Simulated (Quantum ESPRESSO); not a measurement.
A calculation with Quantum ESPRESSO 7.5 of Pa (ASE script, structure from a P1 CIF):

run.py

```python
import numpy as np
from ase.calculators.espresso import Espresso, EspressoProfile
from ase.io import read

atoms = read('Pa.cif')

input_data = {
    'control': {'calculation': 'scf', 'prefix': 'pwscf', 'outdir': './tmp', 'tprnfor': True, 'tstress': True, 'disk_io': 'nowf'},
    'system': {'ecutwfc': 82.0, 'nbnd': 18, 'occupations': 'smearing', 'smearing': 'fd', 'degauss': 0.00367493},
    'electrons': {'conv_thr': 2e-10, 'electron_maxstep': 120, 'mixing_beta': 0.5},
}
pseudopotentials = {'Pa': 'Pa.upf'}
profile = EspressoProfile(command='pw.x', pseudo_dir='pseudo')
dft = Espresso(profile=profile, input_data=input_data, pseudopotentials=pseudopotentials, kpts=(11, 11, 11), koffset=(0, 0, 0))
atoms.calc = dft

print(f'energy {atoms.get_potential_energy():.8f} eV')
print('forces (eV/A)')
print(np.round(atoms.get_forces(), 6))
print('stress (eV/A^3, Voigt)')
print(np.round(atoms.get_stress(), 8))
print(f'Fermi level {dft.get_fermi_level():.4f} eV')
```

Contents of Pa.cif:

```cif
data_Pa
_cell_length_a 3.21309407
_cell_length_b 3.21309407
_cell_length_c 3.21309407
_cell_angle_alpha 104.70786467
_cell_angle_beta 104.70786467
_cell_angle_gamma 119.48650651
_space_group_name_H-M_alt 'P1'
_space_group_name_Hall 'P 1'
_space_group_IT_number 1
loop_
_space_group_symop_operation_xyz
'x,y,z'
loop_
_atom_site_label
_atom_site_type_symbol
_atom_site_symmetry_multiplicity
_atom_site_Wyckoff_symbol
_atom_site_fract_x
_atom_site_fract_y
_atom_site_fract_z
_atom_site_occupancy
Pa1 Pa 1 a 0.0000000000 0.0000000000 0.0000000000 1
```

Potentials or basis: unnamed-code NC SR PBE actinides with PseudoDojo.

Run with:

```bash
$ OMP_NUM_THREADS=1 python run.py
```

Write the same calculation in another form: native input, structure typed inline.

As run:

File pw.in:

```
&CONTROL
  calculation = 'scf'
  prefix = 'pwscf'
  outdir = './tmp'
  pseudo_dir = './pseudo'
  tprnfor = .true.
  tstress = .true.
  disk_io = 'low'
/
&SYSTEM
  ibrav = 0
  nat = 1
  ntyp = 1
  ecutwfc = 82
  nbnd = 18
  occupations = 'smearing'
  smearing = 'fd'
  degauss = 0.00367493
/
&ELECTRONS
  conv_thr = 2d-10
  electron_maxstep = 120
  mixing_beta = 0.5
/
ATOMIC_SPECIES
Pa   231.0359 Pa.upf
CELL_PARAMETERS angstrom
  -1.9625000000    1.9625000000    1.6190000000
   1.9625000000   -1.9625000000    1.6190000000
   1.9625000000    1.9625000000   -1.6190000000
ATOMIC_POSITIONS crystal
Pa     0.0000000000    0.0000000000    0.0000000000
K_POINTS automatic
11 11 11 0 0 0
```

The input pp_density.in:

```
&INPUTPP
  prefix = 'pwscf'
  outdir = './tmp'
  filplot = 'density.dat'
  plot_num = 0
/
&PLOT
  nfile = 1
  filepp(1) = 'density.dat'
  iflag = 3
  output_format = 6
  fileout = 'density.cube'
/
```

pp_potential.in

```
&INPUTPP
  prefix = 'pwscf'
  outdir = './tmp'
  filplot = 'potential.dat'
  plot_num = 11
/
&PLOT
  nfile = 1
  filepp(1) = 'potential.dat'
  iflag = 3
  output_format = 6
  fileout = 'potential.cube'
/
```

Contents of pp_elf.in:

```
&INPUTPP
  prefix = 'pwscf'
  outdir = './tmp'
  filplot = 'elf.dat'
  plot_num = 8
/
&PLOT
  nfile = 1
  filepp(1) = 'elf.dat'
  iflag = 3
  output_format = 6
  fileout = 'elf.cube'
/
```

Potentials or basis: unnamed-code NC SR PBE actinides with PseudoDojo.

The run is started by

```sh
$ OMP_NUM_THREADS=1 pw.x -in pw.in > pw.out
$ OMP_NUM_THREADS=1 pp.x -in pp_density.in > pp_density.out
$ OMP_NUM_THREADS=1 pp.x -in pp_potential.in > pp_potential.out
$ OMP_NUM_THREADS=1 pp.x -in pp_elf.in > pp_elf.out
```

Both were run:

|  | ASE script, structure from a P1 CIF | native input, structure typed inline |
| --- | --- | --- |
| Pressure | -0.8 GPa | -0.8 GPa |
| Band gap on the k mesh | none (metal or under the smearing width) | none (metal or under the smearing width) |

Keys that steer only the numerical path or the files written may differ.

Caveat: spin-orbit coupling is left out, which moves the levels of the heavy elements.

Of two timed runs behind this (PBE single point), the shorter took 74 s of wall time and the longer 2.7 min, on one thread of AMD EPYC 7R43 (Zen 3) or Intel Xeon 6975P-C (Granite Rapids). The hosts were shared with other jobs.
